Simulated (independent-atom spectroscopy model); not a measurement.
Model calculation of the refractive index n = 1 − δ + i β from Henke atomic scattering factors, independent atoms; the tables cover 30 eV to 30 keV.

The intended calculation: MnZnTe₂, density 5.143 g/cm³, photon energy 1740 eV.

Q: This was typed. What does the program do?

```yaml
formula: MnZnTe2
density: 5.143   # g/cm3
photon_energy: 1.74   # eV
```

A: It refuses the input: photon energy outside the tables. The energy was typed in keV where eV is read. The sound input gives δ = 2.766e-04 and β = 7.573e-05.
